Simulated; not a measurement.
# BaF2: a tetragonal deformation path

One table from this session's results is given with a row withheld; the runs are named, their logs left out.

Computed with an electronic-structure code (DFT r2SCAN, scalar-relativistic, plane waves, PAW, unless a step's input says otherwise).

## The structure to begin with

It takes space group Fm-3m (No. 225, cubic). The conventional cell has a = 6.200 Å, b = 6.200 Å, c = 6.200 Å, α = 90.00°, β = 90.00°, γ = 90.00°. Ba (site symmetry m-3m) has 8 F at 2.68 Å in its first shell of neighbours. F (site symmetry -43m) has 4 Ba at 2.68 Å in its first shell of neighbours.

Coordinates:

```xyz
3
Lattice="0.0000 3.1000 3.1000 3.1000 0.0000 3.1000 3.1000 3.1000 0.0000" Properties=species:S:1:pos:R:3 pbc="T T T"
Ba    0.0000    0.0000    0.0000
F     1.5500    1.5500    1.5500
F     4.6501    4.6501    4.6501
```

The cell is taken as given, not relaxed at this level.

The first run:

input.yaml

```yaml
crystal:
  lattice:
    - [0.0, 3.10005, 3.10005]
    - [3.10005, 0.0, 3.10005]
    - [3.10005, 3.10005, 0.0]
  atoms:
    - { symbol: Ba, position: [0.0, 0.0, 0.0] }
    - { symbol: F, position: [0.25, 0.25, 0.25] }
    - { symbol: F, position: [0.75, 0.75, 0.75] }
basis:
  ecutwfc: 500
kpoints:
  mp_grid: { grid: [8, 8, 8] }
hamiltonian:
  xc: r2scan
scf:
  occupations: { method: gaussian, width: 0.05 }
output:
  forces: true
  stress: true
  eigenvalues: true
  write_density: true
  write_potential: true
  elf: true
  volumetric_format: npy
```

Launch:

```
$ dft run input.yaml --threads 1 --pin off --max-ram 2560MiB --backend cpu --events-out ev --progress --plain --runs-dir out
```

Among the steps run: Zero of the scan; At ρ = 0.707; Point ρ = 1.414; Point ρ = 0.850; ρ = 1.200; At ρ = 0.780; Point ρ = 1.300; At ρ = 0.920; Point ρ = 1.100; At ρ = 0.650; ρ = 1.500; ρ = 0.960; Point ρ = 1.050.

One of the session's tables, all rows but one given; the rest of the session is left out.

Collected from the runs (energy zero: the undisturbed cell):

| ρ | ΔE (meV/atom) | pressure (GPa) | gap on the mesh (eV) |
| --- | --- | --- | --- |
| 0.650 | 449.3 | -1.5 | 3.89 |
| 0.707 | 269.9 | -1.6 | 4.97 |
| 0.780 | 130.0 | -1.2 | 6.01 |
| 0.850 | 53.9 | -0.7 | 6.73 |
| 0.920 | ? | ? | ? |
| 0.960 | 3.4 | -0.2 | 7.34 |
| 1.000 | 0.0 | -0.2 | 7.40 |
| 1.050 | 5.0 | -0.2 | 7.34 |
| 1.100 | 19.4 | -0.4 | 7.18 |
| 1.200 | 75.6 | -1.1 | 6.65 |
| 1.300 | 168.3 | -2.0 | 5.91 |
| 1.414 | 319.9 | -3.2 | 4.92 |
| 1.500 | 467.2 | -4.1 | 4.14 |

**Question.** Estimate the row for ρ = 0.920.

Worked estimate for «ΔE (meV/atom)». A straight line through the neighbours (0.850, 53.9) and (0.960, 3.4) gives 53.9 + (3.4 − 53.9) × (0.920 − 0.850) / (0.960 − 0.850) = 21.8; a parabola fitted to 4 rows on both sides gives 12.1.

As computed: ΔE (meV/atom): 14.1; pressure (GPa): -0.3; gap on the mesh (eV): 7.19. In «ΔE (meV/atom)» the line misses by +7.7 and the parabola by -2.0.

Run times: 13 of the runs behind this (r2SCAN single point; inputs of 3 atoms) took 6.8 to 13 s of wall time each (median 11 s), on one thread of Arm Neoverse V1. The hosts were shared with other jobs. The program was a development build.
